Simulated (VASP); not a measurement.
# NiH (Fm-3m) in VASP: settings compared, part 2 of 2

VASP 6.6.1. The steps go on from the part before.

### Step 4. Electric field gradients, r2SCAN

POSCAR reads:

```
NiH
1.0
    0.0000000000      1.8386712457      1.8386712457
    1.8386712457      0.0000000000      1.8386712457
    1.8386712457      1.8386712457      0.0000000000
Ni H
1 1
Direct
    0.0000000000      0.0000000000      0.0000000000
    0.5000000000      0.5000000000      0.5000000000
```

INCAR.step1 reads:

```
  PREC = Accurate
  ENCUT = 520
  ISMEAR = -1
  SIGMA = 0.05
  LREAL = F
  LASPH = T
  NELM = 100
  NBANDS = 12
  GGA = PE
  ALGO = Normal
  EDIFF = 1E-4
  LWAVE = T
  LCHARG = F
```

INCAR.step2 reads:

```
  PREC = Accurate
  ENCUT = 520
  EDIFF = 1E-8
  ISMEAR = -1
  SIGMA = 0.05
  LREAL = F
  LASPH = T
  NELM = 100
  ALGO = Normal
  ISIF = 2
  LWAVE = F
  LCHARG = F
  METAGGA = R2SCAN
  LMIXTAU = T
  LEFG = T
  NBANDS = 12
  ISTART = 1
```

KPOINTS reads:

```
Automatic mesh
0
Gamma
  15 15 15
```

Potentials or basis: VASP PAW PBE potentials, release 64 (Ni, H).

Started as:

```
$ cat potpaw_PBE.64/Ni/POTCAR potpaw_PBE.64/H/POTCAR > POTCAR
$ cp INCAR.step1 INCAR
$ mpirun -np 1 vasp_std > vasp.out
$ cp INCAR.step2 INCAR
$ mpirun -np 1 vasp_std > vasp.out
```

OUTCAR:

```text
PREC = Accurate
   ENCUT = 520
   EDIFF = 1E-8
   ISMEAR = -1
   LREAL = F
   LASPH = T
   NELM = 100
   ISIF = 2
   METAGGA = R2SCAN
   ISTART = 1

 ion  position               nearest neighbor table
   1  0.000  0.000  0.000-   2 1.84   2 1.84   2 1.84   2 1.84   2 1.84   2 1.84
   2  0.500  0.500  0.500-   1 1.84   1 1.84   1 1.84   1 1.84   1 1.84   1 1.84

  LATTYP: Found a face centered cubic cell.
 ALAT       =     3.6773424914

  Lattice vectors:

 A1 = (   0.0000000000,   1.8386712457,   1.8386712457)
 A2 = (   1.8386712457,   0.0000000000,   1.8386712457)
 A3 = (   1.8386712457,   1.8386712457,   0.0000000000)

Analysis of symmetry for initial positions (statically):
=====================================================================
 Subroutine PRICEL returns:
 Original cell was already a primitive cell.

 Routine SETGRP: Setting up the symmetry group for a
 face centered cubic supercell.

 Subroutine GETGRP returns: Found 48 space group operations
 (whereof 48 operations were pure point group operations)
 out of a pool of 48 trial point group operations.

The static configuration has the point symmetry O_h .

Analysis of symmetry for dynamics (positions and initial velocities):
=====================================================================
 Subroutine PRICEL returns:
 Original cell was already a primitive cell.

 Routine SETGRP: Setting up the symmetry group for a
 face centered cubic supercell.

 Subroutine GETGRP returns: Found 48 space group operations
 (whereof 48 operations were pure point group operations)
 out of a pool of 48 trial point group operations.

The dynamic configuration has the point symmetry O_h .

 Subroutine INISYM returns: Found 48 space group operations
 (whereof 48 operations are pure point group operations),
 and found     1 'primitive' translations

----------------------------------------------------------------------------------------

                                     Primitive cell

  volume of cell :      12.4320

  direct lattice vectors                    reciprocal lattice vectors
     0.000000000  1.838671246  1.838671246    -0.271935508  0.271935508  0.271935508
     1.838671246  0.000000000  1.838671246     0.271935508 -0.271935508  0.271935508
     1.838671246  1.838671246  0.000000000     0.271935508  0.271935508 -0.271935508

  length of vectors
     2.600273812  2.600273812  2.600273812     0.471006117  0.471006117  0.471006117

  position of ions in fractional coordinates (direct lattice)
     0.000000000  0.000000000  0.000000000
     0.500000000  0.500000000  0.500000000

  ion indices of the primitive-cell ions
   primitive index   ion index
                 1           1
                 2           2

----------------------------------------------------------------------------------------

 KPOINTS: Automatic mesh

Automatic generation of k-mesh.
 Grid dimensions read from file:
 generate k-points for:   15   15   15

 Generating k-lattice:

  Cartesian coordinates                     Fractional coordinates (reciprocal lattice)
[... 81 lines left out ...]
  volume/ion in A,a.u.               =       6.22        41.95
  Fermi-wavevector in a.u.,A,eV,Ry     =   1.571659  2.970005 33.607912  2.470112
  Thomas-Fermi vector in A             =   2.673210
   LORBIT       =      0    0 simple, 1 ext, 2 COOP (PROOUT), +10 PAW based schemes
   METAGGA = R2SCAN    functional components
   LHFCALC =     F    Hartree Fock is set to
   AEXX    =    0.0000 exact exchange contribution
   IVDW    =     0    specifies the selected vdW correction
   LEPSILON=     F    determine dielectric tensor
   LRPA    =     F    only Hartree local field effects (RPA)
 non-spin polarized calculation
  energy-cutoff  :      520.00
  volume of cell :       12.43
 maximum number of plane-waves:       347
   NGX =  9   NGY =  9   NGZ =  9

 number of electron      11.0000008 magnetization

 Free energy of the ion-electron system (eV)
  ---------------------------------------------------
  ext. energy  EPLUGINS =         0.00000000
  ---------------------------------------------------
  free energy    TOTEN  =       -15.44736250 eV

  energy without entropy =      -15.44056688  energy(sigma->0) =      -15.44396469

 E-fermi :   9.3996     XC(G=0): -14.3857

 val. band max:        9.3625290963   @ k =   0.4667   0.3333   0.1333
 cond. band min:       9.4030608634   @ k =   0.4667   0.3333   0.0667
 fundamental gap:      0.0405317671
 Fermi energy:         9.3996177194

 k-point     1 :       0.0000    0.0000    0.0000
  band No.  band energies     occupation
      1      -3.6585      2.00000
      2       7.2565      2.00000
      3       7.2565      2.00000
      4       7.2565      2.00000
      5       8.1825      2.00000
      6       8.1825      2.00000
      7      25.2044      0.00000
      8      31.5791      0.00000
      9      31.7437      0.00000
     10      31.7437      0.00000
     11      31.7437      0.00000
     12      36.9073      0.00000
[... 331 lines left out ...]
 k-point    24 :       0.2000    0.1333    0.0000
  band No.  band energies     occupation
      1      -2.3426      2.00000
      2       6.7960      2.00000
      3       7.4831      2.00000
      4       7.5786      2.00000
      5       7.7986      2.00000
      6       8.3462      2.00000
      7      21.1757      0.00000
      8      26.9032      0.00000
      9      27.8194      0.00000
     10      30.5376      0.00000
     11      35.4929      0.00000
     12      36.9935      0.00000

 [... further k-points ...]

------------------------ aborting loop because EDIFF is reached ----------------------------------------

  FORCE on cell =-STRESS in cart. coord.  units (eV):
  Direction    XX          YY          ZZ          XY          YZ          ZX
  --------------------------------------------------------------------------------------
  -------------------------------------------------------------------------------------
  Total        0.0656506      0.0656506      0.0656506      0.0000000     -0.0000000      0.0000000
  in kB        8.4607142      8.4607142      8.4607142      0.0000000     -0.0000000      0.0000000
  external PRESSURE =       8.4607142 kB  Pullay stress =       0.0000000 kB

 VOLUME and BASIS-vectors are now :
 -----------------------------------------------------------------------------
  energy-cutoff  :      520.00
  volume of cell :       12.43
      direct lattice vectors                 reciprocal lattice vectors
     0.000000000  1.838671246  1.838671246    -0.271935508  0.271935508  0.271935508
     1.838671246  0.000000000  1.838671246     0.271935508 -0.271935508  0.271935508
     1.838671246  1.838671246  0.000000000     0.271935508  0.271935508 -0.271935508

 POSITION                                       TOTAL-FORCE (eV/Angst)
 -----------------------------------------------------------------------------------
      0.00000      0.00000      0.00000        -0.000000     -0.000000      0.000000
      1.83867      1.83867      1.83867         0.000000      0.000000     -0.000000
 -----------------------------------------------------------------------------------
    total drift:                                0.000000     -0.000000      0.000000

  FREE ENERGIE OF THE ION-ELECTRON SYSTEM (eV)
  ---------------------------------------------------
  free  energy   TOTEN  =       -15.4473624978 eV

  energy  without entropy=      -15.4405668848  energy(sigma->0) =      -15.44396469

 Electric field gradients (V/A^2)
---------------------------------------------------------------------
 ion       V_xx      V_yy      V_zz      V_xy      V_xz      V_yz
---------------------------------------------------------------------
   1       0.000     0.000     0.000     0.001     0.001     0.001
   2      -0.000     0.000    -0.000    -0.000    -0.000    -0.000
---------------------------------------------------------------------

 Electric field gradients after diagonalization (V/A^2)
 (convention: |V_zz| > |V_xx| > |V_yy|)
----------------------------------------------------------------------
 ion       V_xx      V_yy      V_zz     asymmetry (V_yy - V_xx)/ V_zz
----------------------------------------------------------------------
   1      -0.001    -0.001     0.003       0.000
   2       0.000     0.000    -0.001       0.000
----------------------------------------------------------------------

           NMR quadrupolar parameters

 Cq : quadrupolar parameter    Cq=e*Q*V_zz/h
 eta: asymmetry parameters     (V_yy - V_xx)/ V_zz
 Q  : nuclear electric quadrupole moment in mb (millibarn)
----------------------------------------------------------------------
 ion       Cq(MHz)       eta       Q (mb)
----------------------------------------------------------------------
   1       0.000       0.000       1.000
   2      -0.000       0.000       1.000
----------------------------------------------------------------------
```

OSZICAR.step1:

```text
N       E                     dE             d eps       ncg     rms          rms(c)
DAV:   1     0.320524455315E+02    0.32052E+02   -0.51505E+03  3008   0.116E+03
DAV:   2    -0.885275966975E+01   -0.40905E+02   -0.38147E+02  3024   0.184E+02
DAV:   3    -0.995747635228E+01   -0.11047E+01   -0.10993E+01  3324   0.344E+01
DAV:   4    -0.996604881329E+01   -0.85725E-02   -0.85704E-02  3292   0.275E+00
DAV:   5    -0.996624528677E+01   -0.19647E-03   -0.19647E-03  3420   0.406E-01    0.109E+01
DAV:   6    -0.933941414455E+01    0.62683E+00   -0.14794E+01  3448   0.522E+01    0.633E+00
DAV:   7    -0.895404521582E+01    0.38537E+00   -0.27751E+00  3456   0.225E+01    0.251E+00
DAV:   8    -0.893387429668E+01    0.20171E-01   -0.32603E-02  3852   0.127E+00    0.551E-01
DAV:   9    -0.893302453799E+01    0.84976E-03   -0.17848E-03  3660   0.312E-01    0.190E-01
DAV:  10    -0.893293731519E+01    0.87223E-04   -0.32289E-04  1828   0.129E-01
   1 F= -.89329373E+01 E0= -.89293930E+01  d E =-.708873E-02
```

Wall time 54 s (1 thread of Intel Xeon Platinum 8488C (Sapphire Rapids), shared host); peak memory 0.14 GiB.

What came out:

| Item | Value |
| --- | --- |
| Free energy | -15.4474 eV |
| Pressure | 0.8 GPa |
| Band gap on the k mesh | none (metal or under the smearing width) |

Electric field gradients, principal values (V/Å²):
```
atom     Vxx     Vyy     Vzz
1 Ni  -0.001  -0.001   0.003
 2 H   0.000   0.000  -0.001
```

Caveat: the PAW data sets were made with another functional, which shifts forces and pressure a little.

### Step 5. The runs side by side

| task | level | potentials or basis | cell | k mesh for the DOS | occupations for the DOS | gap on the mesh (eV) | pressure (GPa) |
| --- | --- | --- | --- | --- | --- | --- | --- |
| density of states | LDA | VASP PAW LDA potentials, release 64 (Ni, H) | as given | 23 × 23 × 23 | tetrahedron | - | - |
| electric field gradients | LDA | VASP PAW LDA potentials, release 64 (Ni, H) | volume scaled by 1.02, PAW files | - | - | none | -11.4 |
| electric field gradients | r2SCAN | VASP PAW PBE potentials, release 64 (Ni, H) | as given | - | - | none | 0.8 |

Alike in all rows: no spin polarisation; k mesh 15 × 15 × 15; cutoff (eV) 520; smearing fermi-dirac 0.05 eV.

Caveats: tetrahedron occupations give inexact forces and stress in metals (some runs); the PAW data sets were made with another functional, which shifts forces and pressure a little (some runs).

Total energies depend on the potentials used, so only differences within one code and one set of settings carry meaning.
